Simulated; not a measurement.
Density of states of a AgSbTe2 cell (a random packing of atoms, relaxed), per eV and atom, broadened by Gaussian smearing of width 0.1 eV and averaged over bins of 0.2 eV, from 8 eV under the Fermi level at most up to where the solved bands end.

Method: DFT PBEsol, scalar-relativistic, plane waves, PAW.

Plane waves to 420 eV, a k mesh through Γ of 4×4×4 on the computed 16-atom cell and Gaussian smearing (0.10 eV); no spin polarisation.

```yaml
crystal:
  lattice:
    - [7.33139, 0.53808, 0.00928]
    - [0.65413, 8.21018, 0.64318]
    - [0.03113, 0.56327, 7.71944]
  atoms:
    - { symbol: Ag, position: [0.36221, 0.66772, 0.59684] }
    - { symbol: Ag, position: [0.55372, 0.91616, 0.68518] }
    - { symbol: Ag, position: [0.07751, 0.57783, 0.85437] }
    - { symbol: Ag, position: [0.70124, 0.53203, 0.07116] }
    - { symbol: Sb, position: [0.11049, 0.24132, 0.52944] }
    - { symbol: Sb, position: [0.99553, 0.85979, 0.33100] }
    - { symbol: Sb, position: [0.83865, 0.11172, 0.98786] }
    - { symbol: Sb, position: [0.16422, 0.25855, 0.05523] }
    - { symbol: Te, position: [0.37648, 0.72123, 0.93854] }
    - { symbol: Te, position: [0.41425, 0.22039, 0.78078] }
    - { symbol: Te, position: [0.22608, 0.53493, 0.33481] }
    - { symbol: Te, position: [0.75523, 0.23375, 0.31597] }
    - { symbol: Te, position: [0.80284, 0.42467, 0.74901] }
    - { symbol: Te, position: [0.36614, 0.00782, 0.34334] }
    - { symbol: Te, position: [0.92949, 0.89755, 0.69327] }
    - { symbol: Te, position: [0.68634, 0.67633, 0.37196] }
```

```csv
E − E_F (eV),total,Ag 4d,Te 5p,Sb 5p,Ag 5s
-7.95,0.123,0.003,0.014,0.005,0.002
-7.75,0.024,0.001,0.002,0.001,0.000
-7.55,0.000,0.000,0.000,0.000,0.000
-7.35,0.000,0.000,0.000,0.000,0.000
-7.15,0.000,0.000,0.000,0.000,0.000
-6.95,0.000,0.000,0.000,0.000,0.000
-6.75,0.000,0.000,0.000,0.000,0.000
-6.55,0.000,0.000,0.000,0.000,0.000
-6.35,0.000,0.000,0.000,0.000,0.000
-6.15,0.000,0.000,0.000,0.000,0.000
-5.95,0.001,0.000,0.000,0.000,0.000
-5.75,0.133,0.050,0.052,0.016,0.012
-5.55,0.842,0.380,0.294,0.096,0.051
-5.35,1.121,0.575,0.357,0.114,0.050
-5.15,1.352,0.754,0.389,0.143,0.036
-4.95,1.482,0.933,0.356,0.136,0.026
-4.75,1.648,1.153,0.319,0.123,0.020
-4.55,1.856,1.350,0.318,0.128,0.020
-4.35,1.926,1.502,0.263,0.097,0.022
-4.15,1.912,1.499,0.243,0.101,0.025
-3.95,1.662,1.246,0.236,0.110,0.029
-3.75,1.196,0.727,0.264,0.133,0.032
-3.55,0.963,0.454,0.289,0.144,0.034
-3.35,0.733,0.266,0.271,0.128,0.029
-3.15,0.715,0.197,0.307,0.134,0.032
-2.95,0.743,0.159,0.344,0.155,0.036
-2.75,0.685,0.124,0.352,0.133,0.032
-2.55,0.662,0.098,0.356,0.138,0.024
-2.35,0.723,0.092,0.414,0.142,0.022
-2.15,0.684,0.076,0.407,0.130,0.021
-1.95,0.671,0.066,0.413,0.127,0.019
-1.75,0.664,0.061,0.420,0.116,0.019
-1.55,0.692,0.060,0.455,0.107,0.018
-1.35,0.644,0.055,0.435,0.089,0.017
-1.15,0.662,0.051,0.446,0.094,0.018
-0.95,0.661,0.047,0.446,0.096,0.017
-0.75,0.620,0.044,0.425,0.084,0.014
-0.55,0.588,0.039,0.406,0.080,0.013
-0.35,0.604,0.040,0.434,0.067,0.013
-0.15,0.572,0.041,0.402,0.067,0.013
0.05,0.353,0.025,0.242,0.045,0.008
0.25,0.297,0.020,0.197,0.044,0.006
0.45,0.237,0.011,0.132,0.060,0.007
0.65,0.315,0.008,0.147,0.111,0.011
0.85,0.296,0.008,0.128,0.111,0.013
1.05,0.416,0.012,0.167,0.162,0.021
1.25,0.435,0.010,0.162,0.187,0.019
```

The columns after the total are the largest Löwdin projections on the valence shells of the potentials, so they needn't add up, and the weight of a shell that a potential lacks goes to other orbitals. The cell has no gap on the mesh.

The relaxation stopped before its thresholds.

Spin-orbit coupling is left out, which matters for the bands of heavy elements.

Cost: 2 runs of about 24 core-minutes in all (earlier runs that led there not counted), on Arm Neoverse V2 (shared hosts).